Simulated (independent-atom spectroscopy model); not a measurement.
Simulated ion backscattering from a thin film (Rutherford cross sections with L'Ecuyer screening, mean atomic weights, no energy loss or resonances); ideal resolution, and atoms about as light as the ion give no peak. Conditions: 2.3 MeV ⁴He ions, scattering angle 170°.

Problem. Every element of the compound shows at least one peak. Which elements are present, and in what ratio?

| energy (keV) | relative intensity |
| --- | --- |
| 169 | 0.40 |
| 834 | 13.9 |
| 1848 | 100.0 |

In this model the signal per atom, relative to the largest, is 0.00400 for the peak at 169, 0.0556 for the peak at 834, 1.00 for the peak at 1848.

Solution. Li₂Ge₂O₅. Assignments: 169 Li, 834 O, 1848 Ge. Intensity over signal per atom gives Li 0.40/0.00400 ≈ 100, O 13.9/0.0556 ≈ 250, Ge 100.0/1.00 ≈ 100, in the ratio 2 : 5 : 2.
